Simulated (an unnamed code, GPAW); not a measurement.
Given: the input of a run of GPAW 26.7.0 (ASE script) on CsBr. The cell comes from a database or a generator and needn't be the stable form of this composition.

File run.py:

```python
from ase.dft.bandgap import bandgap
from ase.io import read, write
from ase.units import GPa
from gpaw import GPAW, PW, setup_paths

setup_paths.insert(0, '.')

atoms = read('CsBr.xyz')

calc = GPAW(mode=PW(600),
            xc='PBEsol',
            kpts={'size': (6, 6, 6), 'gamma': True},
            occupations={'name': 'methfessel-paxton', 'order': 0, 'width': 0.02},
            nbands=16,
            convergence={'density': 1e-05, 'energy': 1e-05},
            maxiter=150,
            txt='gpaw.txt')
atoms.calc = calc
energy = atoms.get_potential_energy()
forces = atoms.get_forces()
stress = atoms.get_stress()
calc.write('gs.gpw')
write('result.traj', atoms)
print(f'Energy: {energy:.6f} eV')
print('Forces (eV/A):')
print(forces.round(4))
print('Stress (GPa):', (stress / GPa).round(3))
print('Fermi level:', round(calc.get_fermi_level(), 4), 'eV')
print(f'Gap: {bandgap(calc)[0]:.4f} eV, direct: {bandgap(calc, direct=True)[0]:.4f} eV')
```

The input CsBr.xyz:

```xyz
2
Lattice="0.0000000000 3.6610350593 3.6610350593 3.6610350593 0.0000000000 3.6610350593 3.6610350593 3.6610350593 0.0000000000" Properties=species:S:1:pos:R:3 pbc="T T T"
Cs     0.0000000000      0.0000000000      0.0000000000
Br     3.6610350593      3.6610350593      3.6610350593
```

Potentials or basis: PAW data sets generated in the run's folder for this functional, pw.

Run with:

```bash
$ gpaw-setup -f PBEsol Br Cs
$ OMP_NUM_THREADS=1 python run.py
```

Question: What does the same run look like in the unnamed code? Potentials or basis there: all-electron LAPW, scalar-relativistic.

Answer: As run (cutoffs and basis follow the program's own potentials, and thresholds, step limits or extra output files can differ):

The input input.yaml:

```yaml
crystal:
  lattice:
    - [0.0, 3.6610350593, 3.6610350593]
    - [3.6610350593, 0.0, 3.6610350593]
    - [3.6610350593, 3.6610350593, 0.0]
  atoms:
    - { symbol: Cs, position: [0.0, 0.0, 0.0] }
    - { symbol: Br, position: [0.5, 0.5, 0.5] }
kpoints:
  mp_grid: { grid: [6, 6, 6] }
scf:
  occupations: { method: gaussian, width: 0.02 }
hamiltonian:
  xc: pbesol
  pseudopotentials: { kind: all_electron, lapw: { basis_error: 0.001 } }
output:
  forces: true
  stress: true
  eigenvalues: true
```

Potentials or basis: all-electron LAPW, scalar-relativistic.

Command:

```console
$ dft run input.yaml --threads 1 --pin off --max-ram 3072MiB --backend cpu --events-out ev --progress --plain --runs-dir out
```

Both were run:

|  | GPAW | unnamed code |
| --- | --- | --- |
| Pressure | -0.5 GPa | -0.6 GPa |

Where the unnamed code's input types no cutoff or centring, it takes its own default and a Γ-centred mesh.

Pressure is positive in compression.

Wall time with 2 atoms in the input: PBEsol single point in the unnamed code, 3.6 s on one thread of Arm Neoverse V2. The hosts were shared, so the times are rough. The unnamed code was a development build.
